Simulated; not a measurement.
**TlFe2S2: the effect of fixed moment**

TlFe2S2:

```
CELL_PARAMETERS angstrom
-1.81301 1.81301 7.26446
1.81301 -1.81301 7.26446
1.81301 1.81301 -7.26446
ATOMIC_POSITIONS crystal
Tl 0.00000 0.00000 0.00000
Fe 0.25000 0.75000 0.50000
Fe 0.75000 0.25000 0.50000
S 0.35272 0.35272 0.00000
S 0.64728 0.64728 0.00000
```

The cell comes from a database or a generator and needn't be the stable form of this composition.

Alike in all runs:

```yaml
Program: an electronic-structure code
Task: single point
Functional: PBE
Potentials_or_basis: built-in PAW
Cutoff: "420 eV (not typed: the program's choice for these potentials)"
k_mesh: 9 × 9 × 9
Occupations: fermi-dirac, width 0.05 eV
```

```csv
fixed moment,spin,starting moments,energy over the lowest run (meV/atom),pressure (GPa),largest force (eV/Å)
0,"collinear spin, program default start",-,113.9,-9.4,3.04
1.5,"collinear spin, ferromagnetic start","[0.0, 0.75, 0.75, 0.0, 0.0] μB",96.3,-8.6,2.61
3,"collinear spin, ferromagnetic start","[0.0, 1.5, 1.5, 0.0, 0.0] μB",?,?,?
4.5,"collinear spin, ferromagnetic start","[0.0, 2.25, 2.25, 0.0, 0.0] μB",14.9,-3.4,0.78
6,"collinear spin, ferromagnetic start","[0.0, 3.0, 3.0, 0.0, 0.0] μB",0.0,0.8,0.10
7.5,"collinear spin, ferromagnetic start","[0.0, 3.75, 3.75, 0.0, 0.0] μB",134.8,5.7,0.17
9,"collinear spin, ferromagnetic start","[0.0, 4.5, 4.5, 0.0, 0.0] μB",574.5,10.7,0.07
12,"collinear spin, ferromagnetic start","[0.0, 6.0, 6.0, 0.0, 0.0] μB",2098.5,20.7,1.49
```

**Question.** What does the run with fixed moment 3 give?

**Answer.** Energy over the lowest run 53.7 meV/atom; pressure -6.5 GPa; largest force 1.68 eV/Å.

Worked out: A parabola through the other rows of the energy over the lowest run, of slope -44.3 meV/atom per unit of fixed moment there, gives -165.3 meV/atom, against the run's 53.7. A parabola through the other rows of the pressure, of slope 1.83 GPa per unit of fixed moment there, gives -5.7 GPa, against the run's -6.5. A parabola through the other rows of the largest force, of slope -0.516 eV/Å per unit of fixed moment there, gives 1.29 eV/Å, against the run's 1.68.

Caveats: the total moment is fixed, so each spin has its own Fermi level; the thresholds are loose for stress; forces of over 1 eV/Å show positions far from the minimum, so gaps and moduli don't describe the material at rest (some runs).

Time and hardware: 8 timed runs behind this (PBE single point; inputs of 5 atoms) took 11 to 31 s of wall time each (median 17 s), on 2 threads of Arm Neoverse V1. Launch command: `dft run input.yaml --threads 2 --pin off --max-ram 5632MiB --backend cpu --events-out ev --progress --plain --runs-dir out`. The hosts were shared, so the times are rough. The program was a development build.
